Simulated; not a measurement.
What is wrong with this input? (FeCo₃)

Someone meant to compute FeCo₃ with r2SCAN, plane waves and PAW and wrote this input.

```yaml
crystal:
  lattice:
    - [2.46601, 0.0, 0.0]
    - [0.0, 2.46601, 0.0]
    - [0.0, 0.0, 7.063459]
  atoms:
    - { symbol: Fe, position: [0.0, 0.0, 0.0], spin: 3.1 }
    - { symbol: Co, position: [0.5, 0.5, 0.745404], spin: 2.09 }
    - { symbol: Co, position: [0.0, 0.0, 0.5], spin: 2.12 }
    - { symbol: Co, position: [0.5, 0.5, 0.254596], spin: 2.09 }
basis:
  ecutwfc: 500
kpoints:
  mp_grid: { grid: [16, 16, 6] }
hamiltonian:
  xc: hse
scf:
  occupations: { method: gaussian, width: 0.1 }
output:
  forces: true
  stress: true
  eigenvalues: true
  populations: true
magnetization:
  spin_polarized: true
```

Command:

```bash
dft run input.yaml --threads 1 --pin off --max-ram 2560MiB --backend cpu --events-out ev --progress --plain --runs-dir out
```

From the log:

```text
Error: YAML parse error: error: line 16 column 7: hamiltonian.xc: unknown variant `hse`, expected one of `lda`, `lda-pw`, `pw92`, `pbe`, `pbesol`, `rpbe`, `revpbe`, `blyp`, `pbe0`, `revpbe0`, `b3lyp`, `b3lyp5`, `hse06`, `wpbeh`, `hiss`, `lc_wpbe`, `cam_b3lyp`, `hf`, `r2scan`, `r2scanh`, `r2scan0`, `r2scan50`
  --> <input>:16:7
   |
14 |   mp_grid: { grid: [16, 16, 6] }
15 | hamiltonian:
16 |   xc: hse
   |       ^ hamiltonian.xc: unknown variant `hse`, expected one of `lda`, `lda-pw`, `pw92`, `pbe`, `pbesol`, `rpbe`, `revpbe`, `blyp`, `pbe0`, `revpbe0`, `b3lyp`, `b3lyp5`, `hse06`, `wpbeh`, `hiss`, `lc_wpbe`, `cam_b3lyp`, `hf`, `r2scan`, `r2scanh`, `r2scan0`, `r2scan50`
17 | scf:
18 |   occupations: { method: gaussian, width: 0.1 }
   |
```

**Question.** Which fault does the input hold?
A. A Hubbard U on a species that isn't in the cell
B. One k-point for a metal
C. A Hubbard U on a shell that the atom lacks
D. An SCF threshold too tight for the iterations allowed
E. A functional's name that the program doesn't know

**Answer.** E. The name isn't in the program's list. The cure is a listed name.

Mended input, as a difference (which also takes the starting moments of the reference run):

```diff
 crystal:
   atoms:
-    - { symbol: Fe, position: [0.0, 0.0, 0.0], spin: 3.1 }
-    - { symbol: Co, position: [0.5, 0.5, 0.745404], spin: 2.09 }
-    - { symbol: Co, position: [0.0, 0.0, 0.5], spin: 2.12 }
-    - { symbol: Co, position: [0.5, 0.5, 0.254596], spin: 2.09 }
+    - { symbol: Fe, position: [0.0, 0.0, 0.0], spin: 3.07 }
+    - { symbol: Co, position: [0.5, 0.5, 0.745404], spin: 2.07 }
+    - { symbol: Co, position: [0.0, 0.0, 0.5], spin: 2.1 }
+    - { symbol: Co, position: [0.5, 0.5, 0.254596], spin: 2.07 }
 hamiltonian:
-  xc: hse
+  xc: r2scan
```

The mended run converges, with a largest force of 0.436 eV/Å, a pressure of 6.63 GPa.

The mended run took 9 min on 1 thread of Intel(R) Xeon(R) Processor @ 2.50GHz (Skylake/Cascade Lake), on a shared host, peak memory 1.2 GiB.